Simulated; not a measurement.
The calculation used DFT PBE, scalar-relativistic, plane waves, PAW. All cells share a 420 eV cutoff and Γ-centred k meshes spaced at most about 0.3 Å⁻¹ (about 0.25 or finer for metals, 2π included). No spin polarisation.

All energies are static (0 K, no zero-point motion).

Task: Order these relaxed structures of Te₄Pt₃ by energy, lowest first, with the energy over the lowest of them.
A.

```
Te Pt
1.0
     2.02174    1.16725   12.19641
    -2.02174    1.16725   12.19641
     0.00000   -2.33450   12.19641
Te Pt
4 3
Direct
  0.05346 0.05346 0.05346
  0.94654 0.94654 0.94654
  0.20442 0.20442 0.20442
  0.79558 0.79558 0.79558
  0.35342 0.35342 0.35342
  0.50000 0.50000 0.50000
  0.64658 0.64658 0.64658
```

B.

```
Te Pt
1.0
     6.21815    0.00000    0.00000
    -3.10908    5.38508    0.00000
     0.00000    0.00000    5.21414
Te Pt
4 3
Cartesian
  3.1091 0.0000 0.0000
  -1.5545 2.6925 0.0000
  1.5545 2.6925 0.0000
  0.0000 0.0000 0.0000
  3.1091 0.0000 2.6071
  -1.5545 2.6925 2.6071
  1.5545 2.6925 2.6071
```

Result: A (0 meV/atom), B (838 meV/atom). Forms: A R-3m; B P6/mmm. Counting Te atoms around Pt (those within 1.25 times the shortest such distance or 1.15 times the sum of covalent radii; a slash parts the counts of unlike sites): A has Pt 3/6; B has Pt 2. Origin: A, reached from a cell as deposited in COD, among other starts; B, invented.

Weakly bound directions are ill-defined at this level, which has no dispersion term (R-3m), and this can change margins and order among such cells. These runs have no spin–orbit coupling, which can matter for Pt and Te. Cells relaxed within their symmetry can be saddle points. Some types were kept out of the candidates beforehand, so the set may lack a known form.
